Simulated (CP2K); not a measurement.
Runs of CP2K 2026.2 on SiO2. It takes space group P3_121 (No. 152, trigonal). The conventional cell has a = 4.915 Å, b = 4.915 Å, c = 5.431 Å, α = 90.00°, β = 90.00°, γ = 120.00°. Around Si (site symmetry 2) lie 4 O at 1.61 to 1.62 Å. O (site symmetry 1) is surrounded by 2 Si at 1.61 to 1.62 Å. The cell comes from a database or a generator and needn't be the stable form of this composition.

| potentials or basis | quickstep method | MIXING ALPHA | ADDED_MOS | CUTOFF of the grids | gap on the mesh (eV) | pressure (GPa) | largest force (eV/Å) |
| --- | --- | --- | --- | --- | --- | --- | --- |
| all electrons (GAPW); pob-DZVP-rev2 basis | GAPW | 0.2 | [24] | 500 Ry | 6.72 | (b) | 0.84 |
| POTENTIAL_UZH Si GTH-PBE-q4, O GTH-PBE-q6; TZV2P-MOLOPT-PBE-GTH basis | GPW | 0.4 | [24] | 700 Ry | 5.94 | 3.7 | 0.13 |
| POTENTIAL_UZH Si GTH-PBE-q4, O GTH-PBE-q6; DZVP-MOLOPT-PBE-GTH basis | GPW | 0.4 | [24] | 700 Ry | 6.52 | 5.4 | 0.35 |
| GTH_POTENTIALS Si GTH-PBE-q4, O GTH-PBE-q6; SZV-MOLOPT-SR-GTH basis | GPW | 0.4 | [12] | 700 Ry | 6.49 | 30.4 | 1.37 |
| GTH_POTENTIALS Si GTH-PBE-q4, O GTH-PBE-q6; DZVP-MOLOPT-SR-GTH basis | GPW | 0.4 | [24] | 700 Ry | 7.15 | 5.3 | 0.41 |
| all electrons (GAPW); pob-TZVP-rev2 basis | GAPW | 0.2 | [24] | 500 Ry | 6.04 | 12.8 | 0.85 |
| GTH_POTENTIALS Si GTH-PBE-q4, O GTH-PBE-q6; TZVP-MOLOPT-GTH basis | GPW | 0.4 | [24] | 700 Ry | 6.12 | 4.4 | 0.21 |
| POTENTIAL_UZH Si GTH-PBE-q4, O GTH-PBE-q6; ccGRB-D basis | GPW | 0.4 | [24] | 700 Ry | (a) | 14.0 | 0.89 |
| POTENTIAL_UZH Si GTH-PBE-q4, O GTH-PBE-q6; TZVP-MOLOPT-PBE-GTH basis | GPW | 0.4 | [24] | 700 Ry | 5.91 | 5.0 | 0.29 |

Alike in all rows: task band structure; level PBE; no spin polarisation; cell as given; k mesh 5 × 5 × 4; smearing fermi-dirac 0.05 eV.

Q: Fill in the values left out.

A: (a) 6.58; (b) 12.0.

Caveats: the basis of atomic orbitals isn't converged, which shifts pressures, moduli and gaps; a minimal basis gives rough bond lengths, pressures and levels (some runs); the pressure on the cell as given is tens of GPa (some runs); forces of over 1 eV/Å show positions far from the minimum, so gaps and moduli don't describe the material at rest (some runs).

A k mesh can miss the band edges.

The runs don't all hold the same shells in valence.

Timing: 9 timed runs behind this (PBE band structure; inputs of 9 atoms) took 19 s to 2.6 min of wall time each (median 50 s), on one thread of Arm Neoverse V2. Launch command: `OMP_NUM_THREADS=1 cp2k.psmp -i sio2_bands.inp -o sio2_bands.out`. The hosts were shared with other jobs.
